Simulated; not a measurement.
# NMR crystallography of CaH₁₂Cl₂O₆: given against relaxed positions

Start: an entry of the Crystallography Open Database (COD), taken as it stands.

Space group P321 (No. 150); a = 7.8759, c = 3.9545 Å, γ = 120.00°.

| site | Wyckoff | site symmetry | x | y | z |
| --- | --- | --- | --- | --- | --- |
| Ca | 1a | 32. | 0.0000 | 0.0000 | 0.0000 |
| H2 | 6g | 1 | 0.4326 | 0.0988 | 0.9074 |
| H8 | 6g | 1 | 0.7670 | 0.1113 | 0.4835 |
| Cl | 2d | 3.. | 0.3333 | 0.6667 | 0.4249 |
| O16 | 3e | .2. | 0.3114 | 0.0000 | 0.0000 |
| O19 | 3f | .2. | 0.7868 | 0.0000 | 0.5000 |

One atom of each set is listed.

All values are calculated (DFT, PBE, plane waves and PAW, scalar-relativistic, 420 eV cutoff, Γ-centred 4×4×6 k-points, Fermi–Dirac smearing 0.02 eV), not measured.

The largest force at the start is 1.7 eV/Å. Relaxing the ions at fixed cell moves them by 0.086 Å at most (atom 14, Cl) and 0.036 Å rms.

```csv
site,moved (Å),first shell before,first shell after,V_zz before (10²¹ V/m²),η before
Ca,0.000,9 O at 2.45–2.59 Å,9 O at 2.45–2.60 Å,0.28,0.00
H2,0.034,1 O at 0.95 Å,1 O at 0.98 Å,4.54,0.13
H8,0.027,1 O at 0.97 Å,1 O at 0.99 Å,4.09,0.10
Cl,0.086,6 H at 2.27–2.28 Å,6 H at 2.19–2.27 Å,-2.91,0.00
O16,0.005,"2 H at 0.95 Å, angle 107°","2 H at 0.98 Å, angle 107°",-14.67,0.74
O19,0.012,"2 H at 0.97 Å, angle 104°","2 H at 0.99 Å, angle 104°",-12.89,0.80
```

**Question.** What are V_zz and η after the relaxation?

**Answer.** 

| site | V_zz after | η after | change of V_zz |
| --- | --- | --- | --- |
| Ca | 0.47 | 0.00 | +0.19 |
| H2 | 3.57 | 0.14 | -0.97 |
| H8 | 3.56 | 0.11 | -0.53 |
| Cl | -3.26 | 0.00 | -0.35 |
| O16 | -14.84 | 0.71 | -0.17 |
| O19 | -13.33 | 0.78 | -0.44 |

The largest change of V_zz is on H2, from 4.54 to 3.57. In per cent, |V_zz| changes by -21 to -13 on H, +12 on Cl, +1 to +3 on O (all sites that start above 0.5). The bonds to hydrogen get longer (H–O from 0.95 to 0.98 Å), and the gradient at hydrogen falls steeply with it.

The lattice is static: at room temperature water may turn and average the couplings of its hydrogen.
Before: At this cell the principal stresses reach 5 GPa in size with PBE, which can matter for small gradients.

Run times: of two timed runs behind this (inputs of 21 atoms), the shorter needed 23 s of wall time and the longer 79 s, on one thread of Arm Neoverse V2. Launch command: `dft run input.yaml --threads 1 --pin off --max-ram 2560MiB --backend cpu --events-out ev --progress --plain --runs-dir out`. The hosts were shared, and the program was a development build.
